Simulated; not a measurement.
# MgAu: one cell under several functionals

Aim: hold the geometry of MgAu and change the functional (LDA, PBEsol, r²SCAN), with LAPW and PAW, to see how pressure and electronic structure move. Some runs scale the volume too.

Computed with an electronic-structure code (DFT, scalar-relativistic, functionals as named in each step, unless a step's input says otherwise).

## Step 1: The structure to begin with

The structure is cubic, space group Pm-3m (No. 221). Conventional cell: a = 3.259 Å, b = 3.259 Å, c = 3.259 Å, α = 90.00°, β = 90.00°, γ = 90.00°. Around Mg (site symmetry m-3m) lie 8 Au at 2.82 Å. Around Au (site symmetry m-3m) lie 8 Mg at 2.82 Å.

Coordinates:

```cif
data_structure
_symmetry_space_group_name_H-M 'P 1'
_symmetry_Int_Tables_number 1
_cell_length_a 3.2590
_cell_length_b 3.2590
_cell_length_c 3.2590
_cell_angle_alpha 90.000
_cell_angle_beta 90.000
_cell_angle_gamma 90.000
_cell_volume 34.61
loop_
_atom_site_label
_atom_site_type_symbol
_atom_site_fract_x
_atom_site_fract_y
_atom_site_fract_z
_atom_site_occupancy
Mg1 Mg 0.50000 0.50000 0.50000 1
Au1 Au 0.00000 0.00000 0.00000 1
```

Atoms are numbered in the order of the input: Mg1, Au2.

## Step 2: LDA, LAPW

File input.yaml:

```yaml
crystal:
  lattice:
    - [3.259, 0.0, 0.0]
    - [0.0, 3.259, 0.0]
    - [0.0, 0.0, 3.259]
  atoms:
    - { symbol: Mg, position: [0.5, 0.5, 0.5] }
    - { symbol: Au, position: [0.0, 0.0, 0.0] }
kpoints:
  mp_grid: { grid: [11, 11, 11] }
  band_path:
    path:
      - [0.0, 0.0, 0.0]
      - [0.0, 0.5, 0.0]
      - [0.5, 0.5, 0.0]
      - [0.0, 0.0, 0.0]
      - [0.5, 0.5, 0.5]
      - [0.0, 0.5, 0.0]
      - [0.5, 0.5, 0.5]
      - [0.5, 0.5, 0.0]
    npoints: 5
scf:
  occupations: { method: fermi_dirac, width: 0.05 }
hamiltonian:
  xc: lda
  pseudopotentials: { kind: all_electron, lapw: { basis_error: 0.001 } }
output:
  forces: true
  stress: true
  eigenvalues: true
```

What it wrote, cut to the lines that bear on the results:

```text
LAPW: plane waves up to 7.366 Å⁻¹, error target 1.0e-3 eV per atom; small_component_spin mean_spin; Mg in spheres of 1.262 Å, 10 of its electrons in bands, Dirac shells []; Au in spheres of 1.560 Å, 33 of its electrons in bands, Dirac shells []
[...]
Pseudopotentials: kind: all_electron
Pseudopotential: Mg, LAPW, valence charge 10, Koelling and Harmon's equation, gaussian nucleus
Pseudopotential: Au, LAPW, valence charge 33, Koelling and Harmon's equation, gaussian nucleus
Functional definition: SPW92
[...]
Crystal: 2 atoms, lattice volume = 34.614 Å³
Basis set: ecut = 206.71244622551814 eV, 251 PW (Γ), exchange–correlation at level 2
Bands: 26, of which v1, the nominal top of the filled ones, is band 22 counted from 1 (21 counted from 0)
Symmetry: 48 space group operations
Space group: Pm-3m (ITA 221), of the structure as read, at distance tolerance 3.3e-5 Å
k-points: 56 of 1331
[...]
SCF iter   1: F=—  HF=-522371.771671 eV  |F-HF|=—  |Δ(HF+E_count)|=         —  Δρ=1.85e-2  dr2=7.69e-2  ethr=1.78e-4  ⟨swp⟩=3.0  Hψ=9644  notcnv=0
[...]
the basis was enlarged: its passes take 178.4 KiB over the memory plan, 1 of 1 planned eigensolver slots
[...]
SCF iter  10: F=-522371.188980 eV  HF=-522371.188980 eV  |F-HF|=4.66e-10  |Δ(HF+E_count)|=   1.63e-7  Δρ=9.23e-6  dr2=2.57e-8  ethr=7.31e-10  ⟨swp⟩=2.0  Hψ=4173  notcnv=0
[...]
NSCF: frozen V_eff on 36 k-points
SCF converged after 10 iterations
Free energy (F): -522371.188980 eV
[...]
E sigma→0 (E₀):  -522371.186107 eV
Entropy (-TS):   -0.005746 eV (-2.873 meV/atom)
Fermi energy:    16.098627 eV
[...]
--- Forces (eV/Å), atoms counted from 1 ---
  atom   1  Mg     0.00000000     0.00000000    -0.00000000
  atom   2  Au    -0.00000000     0.00000000     0.00000000
[...]
--- Stress (GPa, compression-positive) ---
       -3.373786       0.000000       0.000000
        0.000000      -3.373786       0.000000
        0.000000       0.000000      -3.373786
  P = ⅓ Tr σ = -3.3738 GPa (-33.738 kbar)
--- Band table (eV; the first three rows and the last of 56) ---
  k-point 0: bands = ["-90.1143", "-63.2481", "-63.2407", "-63.2407", "-63.2407", "-63.2349", "-63.2349", "-63.2349", "-58.8982", "-41.4035", "-41.4035", "-41.4035", "-26.3131", "-26.3131", "-26.3131", "6.9542", "10.3176", "10.3176", "12.0953", "12.0953", "12.0953", "21.4790", "21.4790", [...]
[...]
```

It took 12 s on 1 thread, shared host.

Read from it: pressure -3.37 GPa; no gap.

## Step 3: LDA, PAW

input.yaml, as its differences from that of step 2:

```diff
@@ -25,3 +25,3 @@
   xc: lda
-  pseudopotentials: { kind: all_electron, lapw: { basis_error: 0.001 } }
+  pseudopotentials: { kind: paw }
 output:
@@ -30 +30,2 @@
   eigenvalues: true
+  efg: { contact_densities: true }
```

What it wrote, cut to the lines that bear on the results:

```text
Au: output.efg is read without spin–orbit coupling, which moves field gradients at and beside such atoms by some per cent and up to a factor of two; PAW files take it under magnetization.noncollinear and magnetization.spin_orbit
[...]
Pseudopotentials: kind: paw
Pseudopotential: Mg, paw, valence charge 10, recommended cutoff 420 eV (normal)
Pseudopotential: Au, paw, valence charge 19, recommended cutoff 420 eV (normal)
[... 1 set-up line as earlier in the session ...]
[...]
Crystal: 2 atoms, lattice volume = 34.614 Å³
Basis set: ecut = 420 eV, 691 PW (Γ)
Bands: 19, of which v1, the nominal top of the filled ones, is band 15 counted from 1 (14 counted from 0)
[... 2 set-up lines as earlier in the session ...]
k-points: 56 of 1331
[...]
  atom   1  Mg     0.00000000    -0.00000000     0.00000000
  atom   2  Au    -0.00000000    -0.00000000     0.00000000
[...]
--- Stress (GPa, compression-positive) ---
       -3.398664      -0.000000      -0.000000
       -0.000000      -3.398664       0.000000
       -0.000000       0.000000      -3.398664
  P = ⅓ Tr σ = -3.3987 GPa (-33.987 kbar)
--- PAW observables at the nuclei: V_zz in 10²¹ V/m², potentials from the cell's mean, atoms counted from 1 ---
  atom   1  Mg V_zz =    -0.000000   η = 0.0000   by run symmetry: forbidden
            electrostatic potential = -1109.021680 V   contact ρ = 7715.797551 e/Å³
  atom   2  Au V_zz =    +0.000000   η = 0.0000   by run symmetry: forbidden
            electrostatic potential = -16453.845272 V   contact ρ = 13029028.125370 e/Å³
--- Band table (eV; the first three rows and the last of 56) ---
  k-point 0: bands = ["-92.2050", "-60.9816", "-43.4938", "-43.4938", "-43.4938", "-28.4040", "-28.4040", "-28.4040", "4.8784", "8.2432", "8.2432", "10.0197", "10.0197", "10.0197", "19.4026", "19.4026", "19.4026", "23.0183", "23.0183"]
[...]
```

Wall time 4.2 s (1 thread, shared host).

In short: pressure -3.40 GPa; no gap.

## Step 4: LDA, LAPW, volume × 1.04

File input.yaml:

```yaml
crystal:
  lattice:
    - [3.301886497, 0.0, 0.0]
    - [0.0, 3.301886497, 0.0]
    - [0.0, 0.0, 3.301886497]
  atoms:
    - { symbol: Mg, position: [0.5, 0.5, 0.5] }
    - { symbol: Au, position: [0.0, 0.0, 0.0] }
kpoints:
  mp_grid: { grid: [11, 11, 11] }
scf:
  occupations: { method: fermi_dirac, width: 0.05 }
hamiltonian:
  xc: lda
  pseudopotentials: { kind: all_electron, lapw: { basis_error: 0.001 } }
output:
  forces: true
  stress: true
  eigenvalues: true
```

What it wrote, cut to the lines that bear on the results:

```text
LAPW: plane waves up to 7.248 Å⁻¹, error target 1.0e-3 eV per atom; small_component_spin mean_spin; Mg in spheres of 1.278 Å, 10 of its electrons in bands, Dirac shells []; Au in spheres of 1.582 Å, 33 of its electrons in bands, Dirac shells []
[...]
[... 4 set-up lines as earlier in the session ...]
[...]
Crystal: 2 atoms, lattice volume = 35.999 Å³
Basis set: ecut = 200.16056701212355 eV, 251 PW (Γ), exchange–correlation at level 2
Bands: 26, of which v1, the nominal top of the filled ones, is band 22 counted from 1 (21 counted from 0)
[... 2 set-up lines as earlier in the session ...]
k-points: 56 of 1331
[...]
the basis was enlarged: its passes take 178.4 KiB over the memory plan, 1 of 1 planned eigensolver slots
[...]
SCF iter  10: F=-522371.146134 eV  HF=-522371.146134 eV  |F-HF|=3.14e-9  |Δ(HF+E_count)|=   3.82e-7  Δρ=1.07e-5  dr2=3.61e-8  ethr=1.11e-9  ⟨swp⟩=2.0  Hψ=4173  notcnv=0
[...]
SCF converged after 10 iterations
Free energy (F): -522371.146134 eV
[...]
E sigma→0 (E₀):  -522371.143224 eV
Entropy (-TS):   -0.005821 eV (-2.911 meV/atom)
Fermi energy:    15.300860 eV
[...]
--- Forces (eV/Å), atoms counted from 1 ---
  atom   1  Mg     0.00000000     0.00000000    -0.00000000
  atom   2  Au    -0.00000000     0.00000000     0.00000000
[...]
--- Stress (GPa, compression-positive) ---
       -6.413045       0.000000       0.000000
        0.000000      -6.413045       0.000000
        0.000000       0.000000      -6.413045
  P = ⅓ Tr σ = -6.4130 GPa (-64.130 kbar)
--- Band table (eV; the first three rows and the last of 56) ---
[... band rows left out ...]
[...]
```

It took 9.8 s on 1 thread, shared host.

Result: pressure -6.41 GPa; no gap.

## Step 5: LDA, PAW, volume × 1.04

input.yaml, as its differences from that of step 4:

```diff
@@ -14,3 +14,3 @@
   xc: lda
-  pseudopotentials: { kind: all_electron, lapw: { basis_error: 0.001 } }
+  pseudopotentials: { kind: paw }
 output:
@@ -19 +19,2 @@
   eigenvalues: true
+  efg: { contact_densities: true }
```

What it wrote, cut to the lines that bear on the results:

```text
Au: output.efg is read without spin–orbit coupling, which moves field gradients at and beside such atoms by some per cent and up to a factor of two; PAW files take it under magnetization.noncollinear and magnetization.spin_orbit
[...]
[... 4 set-up lines as earlier in the session ...]
[...]
Crystal: 2 atoms, lattice volume = 35.999 Å³
Basis set: ecut = 420 eV, 739 PW (Γ)
Bands: 19, of which v1, the nominal top of the filled ones, is band 15 counted from 1 (14 counted from 0)
[... 2 set-up lines as earlier in the session ...]
k-points: 56 of 1331
[...]
  atom   1  Mg     0.00000000     0.00000000    -0.00000000
  atom   2  Au    -0.00000000     0.00000000     0.00000000
[...]
--- Stress (GPa, compression-positive) ---
       -6.434354       0.000000       0.000000
       -0.000000      -6.434354       0.000000
        0.000000       0.000000      -6.434354
  P = ⅓ Tr σ = -6.4344 GPa (-64.344 kbar)
--- PAW observables at the nuclei: V_zz in 10²¹ V/m², potentials from the cell's mean, atoms counted from 1 ---
  atom   1  Mg V_zz =    -0.000000   η = 0.0000   by run symmetry: forbidden
            electrostatic potential = -1108.130359 V   contact ρ = 7715.708649 e/Å³
  atom   2  Au V_zz =    +0.000000   η = 0.0000   by run symmetry: forbidden
            electrostatic potential = -16453.157731 V   contact ρ = 13029019.751708 e/Å³
--- Band table (eV; the first three rows and the last of 56) ---
  k-point 0: bands = ["-92.7907", "-61.7536", "-44.0788", "-44.0788", "-44.0788", "-29.1761", "-29.1761", "-29.1761", "4.4565", "7.7579", "7.7579", "9.4075", "9.4075", "9.4075", "18.5878", "18.5878", "18.5878", "22.1479", "22.1479"]
[...]
```

Wall time 3 s (1 thread, shared host).

Read from it: pressure -6.43 GPa; no gap.

## Step 6: PBEsol, LAPW

File input.yaml:

```yaml
crystal:
  lattice:
    - [3.259, 0.0, 0.0]
    - [0.0, 3.259, 0.0]
    - [0.0, 0.0, 3.259]
  atoms:
    - { symbol: Mg, position: [0.5, 0.5, 0.5] }
    - { symbol: Au, position: [0.0, 0.0, 0.0] }
kpoints:
  mp_grid: { grid: [11, 11, 11] }
  band_path:
    path:
      - [0.0, 0.0, 0.0]
      - [0.0, 0.5, 0.0]
      - [0.5, 0.5, 0.0]
      - [0.0, 0.0, 0.0]
      - [0.5, 0.5, 0.5]
      - [0.0, 0.5, 0.0]
      - [0.5, 0.5, 0.5]
      - [0.5, 0.5, 0.0]
    npoints: 5
scf:
  occupations: { method: fermi_dirac, width: 0.05 }
hamiltonian:
  xc: pbesol
  pseudopotentials: { kind: all_electron, lapw: { basis_error: 0.001 } }
output:
  forces: true
  stress: true
  eigenvalues: true
```

What it wrote, cut to the lines that bear on the results:

```text
LAPW: plane waves up to 7.360 Å⁻¹, error target 1.0e-3 eV per atom; small_component_spin mean_spin; Mg in spheres of 1.261 Å, 10 of its electrons in bands, Dirac shells []; Au in spheres of 1.561 Å, 33 of its electrons in bands, Dirac shells []
[...]
[... 3 set-up lines as earlier in the session ...]
Functional definition: PBEsol
[...]
Crystal: 2 atoms, lattice volume = 34.614 Å³
Basis set: ecut = 206.39056992791285 eV, 251 PW (Γ), exchange–correlation at level 2
Bands: 26, of which v1, the nominal top of the filled ones, is band 22 counted from 1 (21 counted from 0)
[... 2 set-up lines as earlier in the session ...]
k-points: 56 of 1331
[...]
the basis was enlarged: its passes take 263.0 KiB over the memory plan, 1 of 1 planned eigensolver slots
[...]
SCF iter  10: F=-522523.518658 eV  HF=-522523.518658 eV  |F-HF|=7.74e-9  |Δ(HF+E_count)|=   3.45e-8  Δρ=7.10e-6  dr2=1.64e-8  ethr=5.41e-10  ⟨swp⟩=2.0  Hψ=4173  notcnv=0
[...]
NSCF: frozen V_eff on 36 k-points
SCF converged after 10 iterations
Free energy (F): -522523.518658 eV
[...]
E sigma→0 (E₀):  -522523.515806 eV
Entropy (-TS):   -0.005704 eV (-2.852 meV/atom)
Fermi energy:    16.282005 eV
[...]
--- Forces (eV/Å), atoms counted from 1 ---
  atom   1  Mg     0.00000000     0.00000000    -0.00000000
  atom   2  Au    -0.00000000    -0.00000000    -0.00000000
[...]
--- Stress (GPa, compression-positive) ---
       -0.037082       0.000000       0.000000
        0.000000      -0.037082       0.000000
        0.000000       0.000000      -0.037082
  P = ⅓ Tr σ = -0.0371 GPa (-0.371 kbar)
--- Band table (eV; the first three rows and the last of 56) ---
[... band rows left out ...]
[...]
```

Run time: 12 s. Hardware: 1 thread, shared host.

Result: pressure -0.04 GPa; no gap.

(Part 1 of 2 ends here.)
